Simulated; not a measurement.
The system is LaSb.

```
La Sb
1.0
     0.00000    3.24500    3.24500
     3.24500    0.00000    3.24500
     3.24500    3.24500    0.00000
La Sb
1 1
Direct
  0.00000 0.00000 0.00000
  0.50000 0.50000 0.50000
```

Base run:

```yaml
Program: an electronic-structure code
Functional: revPBE
Potentials_or_basis: built-in PAW
Cutoff: "420 eV (not typed: the program's choice for these potentials)"
k_mesh: 7 × 7 × 7
Occupations: fermi-dirac, width 0.05 eV
Spin: no spin polarisation
```

Its results: band gap on the k mesh none (metal or under the smearing width); pressure 2.6 GPa.

**Question.** After a change of settings the same cell gave: band gap on the k mesh none (metal or under the smearing width); pressure -2.3 GPa. Which change was it?
A. functional from revPBE to BLYP
B. functional from revPBE to PBEsol
C. functional from revPBE to LDA
D. functional from revPBE to RPBE

**Answer.** C.

LDA binds more tightly than revPBE, so the same cell stands under less pressure.

Caveats: spin-orbit coupling is left out, which moves the levels of the heavy elements; the PAW data sets come from PBE, with cores solved anew for the run's functional, which leaves a small shift of forces and pressure.

Timing: 15 timed runs behind this (inputs of 2 atoms) took 0.92 to 22 s of wall time each (median 3.3 s), on 2 threads of AMD EPYC 7571 or Intel Xeon Platinum 8488C (Sapphire Rapids). Among them: revPBE band structure, 2.1 s; BLYP band structure, 8.7 s. This isn't a like-for-like benchmark. The hosts were shared, so the times are rough. The program was a development build.
